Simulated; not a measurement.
Crystal: RbCl.

```xyz
2
Lattice="3.9360 0.0000 0.0000 0.0000 3.9360 0.0000 0.0000 0.0000 3.9360" Properties=species:S:1:pos:R:3 pbc="T T T"
Rb    0.0000    0.0000    0.0000
Cl    1.9680    1.9680    1.9680
```

Measurements of this composition are mostly on another form, of space group No. 225.

- Program: an electronic-structure code
- Task: single point
- Functional: PBE
- Potentials or basis: built-in PAW
- Cutoff: 420 eV (not typed: the program's choice for these potentials)
- k mesh: 7 × 7 × 7
- Occupations: fermi-dirac, width 0.05 eV
- Spin: no spin polarisation

On this cell: pressure 0.9 GPa; largest force zero by symmetry; band gap on the k mesh 4.99 eV, indirect (least direct gap 5.06 eV).

The same run follows on a disturbed copy (atoms moved at random, drawn with an rms of 0.05 Å):

```
Rb Cl
1.0
     3.93597    0.00000    0.00000
     0.00000    3.93597    0.00000
     0.00000    0.00000    3.93597
Rb Cl
1 1
Direct
  0.00691 0.01004 0.99409
  0.50768 0.51469 0.51125
```

Question: What changes?

Answer: The energy moves by +1.1 meV/atom; pressure 1.0 GPa; largest force 0.062 eV/Å; band gap on the k mesh 4.99 eV, indirect (least direct gap 5.06 eV).

Forces on the atoms (eV/Å):
```
Rb   0.003  0.017  0.060
Cl  -0.003 -0.017 -0.060
```

Caveats: odd divisions of the mesh miss points on the zone boundary, where band edges often lie, so the gap on the mesh can be too wide.

A k mesh can miss the band edges.

Cost: of two timed runs behind this (PBE single point; inputs of 2 atoms), the shorter needed 1.9 s of wall time and the longer 20 s, on one thread of Intel Xeon at 2.3 GHz. Launch command: `dft run input.yaml --threads 1 --pin off --max-ram 3584MiB --backend cpu --events-out ev --progress --plain --runs-dir out`. The hosts were shared with other jobs. The program was a development build.
